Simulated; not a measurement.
Crystal: ZrBrN.

```
Zr Br N
1.0
     3.61974    0.00000    0.00000
     0.00000    4.11929    0.00000
     0.00000    0.00000    9.02239
Zr Br N
2 2 2
Direct
  0.50000 0.00000 0.90199
  0.00000 0.50000 0.09801
  0.50000 0.50000 0.32986
  0.00000 0.00000 0.67014
  0.50000 0.50000 0.96949
  0.00000 0.00000 0.03051
```

The cell is a database's computed one.

Base run:

```yaml
Program: an electronic-structure code
Functional: PBEsol
Potentials_or_basis: built-in PAW
Cutoff: "420 eV (not typed: the program's choice for these potentials)"
k_mesh: 7 × 7 × 3
Occupations: fermi-dirac, width 0.05 eV
Spin: no spin polarisation
```

Its results: band gap on the k mesh 1.75 eV, direct; pressure -2.2 GPa; largest force 0.235 eV/Å.

The run is repeated on the same cell with these changes: functional from PBEsol to LDA. What comes out?

Band gap on the k mesh 1.73 eV, direct; pressure -4.5 GPa; largest force 0.363 eV/Å.

LDA binds more tightly than PBEsol, so the same cell stands under less pressure.

Caveats: the PAW data sets come from PBE, with cores solved anew for the run's functional, which leaves a small shift of forces and pressure; this functional lacks dispersion, which binds the layers, so the pressure and a relaxed spacing across them are unreliable (some runs).

Wall times with 6 atoms in the input: PBEsol band structure, 39 s; LDA band structure, 57 s. They ran on 2 threads of Intel Xeon at 2.5 GHz (Skylake/Cascade Lake). Each time covers all that its run computed. The hosts were shared with other jobs. The program was a development build.
